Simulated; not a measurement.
## Sensitivity of the gradients in B5H9 to the input

Cell: an entry of the Crystallography Open Database (COD).

```cif
data_B5H9
_symmetry_space_group_name_H-M 'I4mm'
_symmetry_Int_Tables_number 107
_cell_length_a 7.1600
_cell_length_b 7.1600
_cell_length_c 5.3800
_cell_angle_alpha 90.000
_cell_angle_beta 90.000
_cell_angle_gamma 90.000
loop_
_atom_site_label
_atom_site_type_symbol
_atom_site_symmetry_multiplicity
_atom_site_Wyckoff_symbol
_atom_site_fract_x
_atom_site_fract_y
_atom_site_fract_z
B1 B 2 a 0.0000 0.0000 0.2020
B2 B 8 d 0.1750 0.0000 0.0000
H6 H 8 d 0.8280 0.5000 0.5920
H10 H 2 a 0.0000 0.0000 0.4270
H11 H 8 c 0.1360 0.1360 0.8350
```

One atom of each set is listed; the run and its k-mesh use a cell of 14 atoms with edges of 5.73, 5.73, 5.73 Å.

Reference run. Level of theory: DFT, PBE, plane waves and PAW, scalar-relativistic, 420 eV cutoff, Γ-centred 7×7×7 k-points, Fermi–Dirac smearing 0.05 eV.

**Question.** The input is changed as follows: `kpoints.mp_grid.grid`: [7, 7, 7] → [6, 6, 6]; `scf.mixing.preconditioner`: not typed → resta. What happens to V_zz (10²¹ V/m²) and η?

**Answer.** 

```csv
site,V_zz reference,η reference,V_zz changed,η changed
B1,-0.24,0.00,-0.24,0.00
B2,-1.90,0.55,-1.90,0.55
H6,1.89,0.08,1.89,0.08
H10,1.91,0.00,1.91,0.00
H11,-0.96,0.07,-0.96,0.07
```

All printed values agree. SCF iterations: 7 and 6. In the changed run the k-mesh is coarser than the standard one, yet the gradients stay close to the reference.

On the reference run: The largest force is 1.0 eV/Å, so the atoms aren't at the calculated equilibrium and relaxing them would move these values.

Of two timed runs behind this (inputs of 14 atoms), the shorter needed 13 s of wall time and the longer 19 s, on one thread of Arm Neoverse V1. Launch command: `dft run input.yaml --threads 1 --pin off --max-ram 2560MiB --backend cpu --events-out ev --progress --plain --runs-dir out`. The hosts were shared with other jobs. The program was a development build.
